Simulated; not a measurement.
# MnSe (Fm-3m): further runs, part 2 of 2

The steps go on from the part before.

## Step 5: Single point, PBE, collinear spin, ferromagnetic start

Contents of input.yaml:

```yaml
crystal:
  lattice:
    - [0.0, 2.7342916492, 2.7342916492]
    - [2.7342916492, 0.0, 2.7342916492]
    - [2.7342916492, 2.7342916492, 0.0]
  atoms:
    - { symbol: Se, position: [0.5, 0.5, 0.5] }
    - { symbol: Mn, position: [0.0, 0.0, 0.0], spin: 4.0 }
hamiltonian:
  xc: pbe
  pseudopotentials: { kind: paw }
magnetization:
  spin_polarized: true
kpoints:
  mp_grid: { grid: [8, 8, 8] }
scf:
  occupations: { method: gaussian, width: 0.029 }
output:
  forces: true
  stress: true
  eigenvalues: true
```

Potentials or basis: built-in PAW.

Launch:

```
$ dft run input.yaml --threads 2 --pin off --max-ram 5632MiB --backend cpu --events-out ev --progress --plain --runs-dir out
```

Standard output:

```text
Warning: RAYON_NUM_THREADS=2 ignored (pool sized by the plan → 2); use --threads N
Engine: dft, x86_64-unknown-linux-gnu
Pseudopotentials: kind: paw
Pseudopotential: Se, paw, valence charge 16, recommended cutoff 420 eV (normal), Se.paw
Pseudopotential: Mn, paw, valence charge 15, recommended cutoff 420 eV (normal), Mn.paw
Functional definition: PBE
  parameter kappa = 0.804
  parameter beta = 0.06672455060314922
  exchange = pbe_x(kappa = kappa, mu = beta*pi^2/3)
  correlation = pbe_c(beta = beta)
Crystal: 2 atoms, lattice volume = 40.885 Å³
Basis set: ecut = 420 eV, 821 PW (Γ), exchange–correlation on 54×54×54 points (8 copies of the dense FFT grid, shifted against one another)
Bands: 22, of which v1, the nominal top of the filled ones, is band 16 counted from 1 (15 counted from 0)
Symmetry: 48 space group operations
Space group: Fm-3m (ITA 225), of the structure as read, at distance tolerance 3.4e-5 Å
Magnetic group: BNS 225.116 (UNI 1618), of the structure as read, at distance tolerance 3.4e-5 Å
k-points: 29 of 512
Non-local potential: Se, projectors of the file, l = 0: 2, l = 1: 2, l = 2: 3, l = 3: 1
Non-local potential: Mn, projectors of the file, l = 0: 3, l = 1: 2, l = 2: 3, l = 3: 1
PAW form: soft (Blöchl's): semilocal exchange-correlation on the pseudo side does not see the compensation charge
PAW one-centre angular grid: Se, 590 points (default); XC on 64 Gauss nodes
PAW one-centre angular grid: Mn, 590 points (default); XC on 64 Gauss nodes
Initial density: superposition of atomic densities (chi_scale 0.1, normalization cell, long waves kept (reshape's long-wave potential 0.00 eV rms))
[... 23 lines left out ...]
Free energy (F): -9368.548901 eV
Harris-Foulkes:  -9368.548901 eV  (|F-HF|=7.28e-12)
Internal energy: -9368.548468 eV  (E = F + TS)
E sigma→0 (E₀):  -9368.548684 eV
Entropy (-TS):   -0.000432 eV (-0.216 meV/atom)
Fermi energy:    11.011650 eV
--- Per-component energies (eV) ---
  E_band       = -655.252458
  E_kinetic    = 417.370585
  E_local      = -4435.424393  (includes V_loc(G=0)·N_el)
  E_nonlocal   = -342.999021
  E_hartree    = 2018.244497
  E_xc         = -214.811263
  E_vxc        = -239.569986  (∫ρ·V_xc dr)
  E_paw        = -3218.786305  (= ΣΔE_a)
  E_vpaw       = -91.118147  (= ΣTr[D̂ρ^β])
  E_aug_tail   = -0.000604  (compensation charges beyond the density's cutoff)
  E_ewald      = -3592.141964
  E_smearing   = -0.000432  (= −TS)
  E_closure    = 0.000000  (closes the sum)
  Σ components = -9368.548901   (vs F -9368.548901, Δ=0.00e0)
--- Forces (eV/Å), atoms counted from 1 ---
  atom   1  Se     0.00000000    -0.00000000    -0.00000000
  atom   2  Mn    -0.00000000     0.00000000    -0.00000000
  max |Σ_I F_I| component: 1.54e-29 eV/Å
--- Stress (GPa, compression-positive) ---
       -2.597830      -0.000000       0.000000
        0.000000      -2.597830      -0.000000
       -0.000000      -0.000000      -2.597830
  P = ⅓ Tr σ = -2.5978 GPa (-25.978 kbar)
--- Band table (eV; the first three rows and the last of 58) ---
  k-point 0 ↑: bands = ["-71.1188", "-39.8698", "-39.8698", "-39.8698", "-37.0136", "-37.0136", "-37.0075", "-37.0075", "-37.0075", "-3.5258", "7.4907", "7.4907", "7.4907", "7.5768", "7.5768", "9.4441", "9.4441", "9.4441", "11.8478", "19.1650", "19.1650", "19.1650"]
  k-point 1 ↑: bands = ["-71.1188", "-39.8704", "-39.8700", "-39.8700", "-37.0135", "-37.0135", "-37.0074", "-37.0074", "-37.0074", "-3.3908", "7.2188", "7.2741", "7.2741", "7.5568", "7.5568", "8.5428", "9.7924", "9.7924", "12.9635", "17.9659", "18.8917", "18.8917"]
  k-point 2 ↑: bands = ["-71.1187", "-39.8719", "-39.8704", "-39.8704", "-37.0132", "-37.0132", "-37.0073", "-37.0073", "-37.0073", "-3.0295", "5.9787", "6.7896", "6.7896", "7.6846", "7.6846", "8.1263", "10.4432", "10.4432", "13.9455", "17.4932", "17.4932", "17.4954"]
  k-point 28 ↓: bands = ["-66.5120", "-36.9914", "-36.9908", "-36.9867", "-36.9867", "-36.9862", "-35.3508", "-35.3508", "-35.3485", "-2.0278", "6.4646", "6.4646", "7.0320", "11.8038", "11.8038", "11.8681", "12.1288", "12.1947", "16.1556", "17.8126", "18.5806", "18.5806"]
```

Run time: 2.3 s. Hardware: 2 threads of Intel Xeon Platinum 8259CL at 2.50GHz (Skylake/Cascade Lake), shared host; peak memory 0.41 GiB.

What came out:

| Property | Result |
| --- | --- |
| Free energy | -9368.5489 eV |
| Pressure | -2.6 GPa |
| Band gap on the k mesh | none (metal or under the smearing width) |
| Net moment | 4.70 μB per cell |
| Absolute moment | 4.70 μB per cell |
| Site moments | Se +0.10; Mn +4.28 μB |

Caveat: a cell with one magnetic atom can't hold antiferromagnetic order, which such compounds often take; semilocal functionals often make such compounds metallic where correlation or magnetic order opens a gap, which also shifts bond lengths.

## Step 6: Single point, PBE, collinear spin, ferromagnetic start

Edit input.yaml of step 5 so:

```diff
@@ -16,3 +16,3 @@
 scf:
-  occupations: { method: gaussian, width: 0.029 }
+  occupations: { method: gaussian, width: 0.03 }
 output:
@@ -21 +21,5 @@
   eigenvalues: true
+  write_density: true
+  write_potential: true
+  elf: true
+  volumetric_format: npy
```

Potentials or basis: built-in PAW.

Launch:

```
$ dft run input.yaml --threads 2 --pin off --max-ram 5632MiB --backend cpu --events-out ev --progress --plain --runs-dir out
```

Wall time 2.8 s (2 threads of Intel Xeon Platinum 8259CL at 2.50GHz (Skylake/Cascade Lake), shared host); peak memory 0.39 GiB.

Results (log left out):

* Free energy: -9368.5489 eV
* Pressure: -2.6 GPa
* Band gap on the k mesh: none (metal or under the smearing width)
* Net moment: 4.70 μB per cell
* Absolute moment: 4.70 μB per cell
* Site moments: Se +0.10; Mn +4.28 μB

Levels at points of the mesh, in eV from the Fermi level:
Spin up:
```csv
k point,band 15,band 16,band 17,band 18,band 19,band 20,band 21,band 22
"(0.00, 0.00, 0.00)",-3.43,-1.57,-1.57,-1.57,0.84,8.15,8.15,8.15
"(0.00, 0.00, -0.50)",-3.13,-2.81,0.25,0.25,2.39,4.84,4.84,7.55
"(0.00, -0.50, -0.50)",-3.24,-3.02,-3.02,-2.64,0.11,4.92,10.11,10.89
```
Spin down:
```tsv
k point	band 10	band 11	band 12	band 13	band 14	band 15	band 16	band 17
(0.00, 0.00, 0.00)	-14.33	-1.40	-1.40	-1.40	0.20	0.20	0.20	0.23
(0.00, 0.00, -0.50)	-13.27	-6.15	-3.08	-3.08	0.97	0.97	1.12	2.83
(0.00, -0.50, -0.50)	-13.10	-5.36	-3.01	-3.01	-0.74	0.57	1.18	1.18
```

Caveat: a cell with one magnetic atom can't hold antiferromagnetic order, which such compounds often take; semilocal functionals often make such compounds metallic where correlation or magnetic order opens a gap, which also shifts bond lengths. With open d or f shells a metallic result of PBE can be an artefact of self-interaction; +U or a hybrid may open a gap.

## Step 7: Summary

| task | level | cell | smearing | gap on the mesh (eV) | pressure (GPa) | moment (μB) | relaxed volume (Å³/atom) |
| --- | --- | --- | --- | --- | --- | --- | --- |
| relaxation of cell and atoms | revPBE+D4 | relaxed | fermi-dirac 0.05 eV | none | 0.0 | 4.61 | 18.48 |
| relaxation of cell and atoms | BLYP+D3(BJ) | relaxed | fermi-dirac 0.05 eV | - | 0.0 | 4.33 | 18.04 |
| relaxation of cell and atoms | BLYP+D4 | relaxed | fermi-dirac 0.05 eV | - | 0.0 | 4.53 | 18.85 |
| single point | PBE | as given | gaussian 0.029 eV | none | -2.6 | 4.70 | - |
| single point | PBE | as given | gaussian 0.03 eV | none | -2.6 | 4.70 | - |

Alike in all rows: potentials or basis built-in PAW; spin collinear, ferromagnetic start; k mesh 8 × 8 × 8; cutoff (eV) 420.

Caveats: a cell with one magnetic atom can't hold antiferromagnetic order, which such compounds often take; the plane-wave basis is chosen anew once the cell has moved, so the energies of steps on either side of that aren't comparable (some runs); semilocal functionals often make such compounds metallic where correlation or magnetic order opens a gap, which also shifts bond lengths (some runs); the PAW data sets come from PBE, with cores solved anew for the run's functional, which leaves a small shift of forces and pressure (some runs); pairwise dispersion overbinds metals, which lowers pressure and volume (some runs).

Total energies depend on the potentials used, so only differences within one code and one set of settings carry meaning.
